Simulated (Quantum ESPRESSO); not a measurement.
In2Au:

```xyz
3
Lattice="0.0000 3.2510 3.2510 3.2510 0.0000 3.2510 3.2510 3.2510 0.0000" Properties=species:S:1:pos:R:3 pbc="T T T"
Au    0.0000    0.0000    0.0000
In    4.8765    4.8765    4.8765
In    1.6255    1.6255    1.6255
```

* Program: Quantum ESPRESSO 7.5
* Task: single point
* Functional: PBEsol
* Potentials or basis: GBRV 1.5 PBEsol
* Cutoff: 762 eV
* Density cutoff: 6095 eV
* k mesh: 7 × 7 × 7
* Occupations: fermi-dirac, width 0.05 eV
* Spin: no spin polarisation

On this cell: pressure 1.1 GPa; largest force zero by symmetry; band gap on the k mesh none (metal or under the smearing width).

The same run follows on a disturbed copy (atoms moved at random, drawn with an rms of 0.05 Å):

```
Au In
1.0
     0.00000    3.25100    3.25100
     3.25100    0.00000    3.25100
     3.25100    3.25100    0.00000
Au In
1 2
Direct
  0.00389 0.00091 0.00523
  0.74586 0.76692 0.74281
  0.24729 0.24960 0.23844
```

Problem. What changes?

Solution. The energy (extrapolated to zero smearing) moves by +9.9 meV/atom; pressure 1.4 GPa; largest force 0.497 eV/Å; band gap on the k mesh none (metal or under the smearing width).

Forces in eV/Å, atoms in the order of the input:
```
Au  -0.193 -0.453 -0.067
In  -0.117  0.179 -0.146
In   0.310  0.274  0.212
```

Stress tensor (GPa, compression positive):
```
1.50 0.74 0.15
0.74 1.28 0.86
0.15 0.86 1.49
```

Time and hardware: of two timed runs behind this (PBEsol single point; inputs of 3 atoms), the shorter needed 45 s of wall time and the longer 3.1 min, on 2 MPI ranks of Arm Neoverse V1 or Arm Neoverse V2. Launch command of the longer: `OMP_NUM_THREADS=1 mpirun -n 2 pw.x -nk 2 -in pw.in > pw.out`. The hosts were shared with other jobs, which can slow a run.
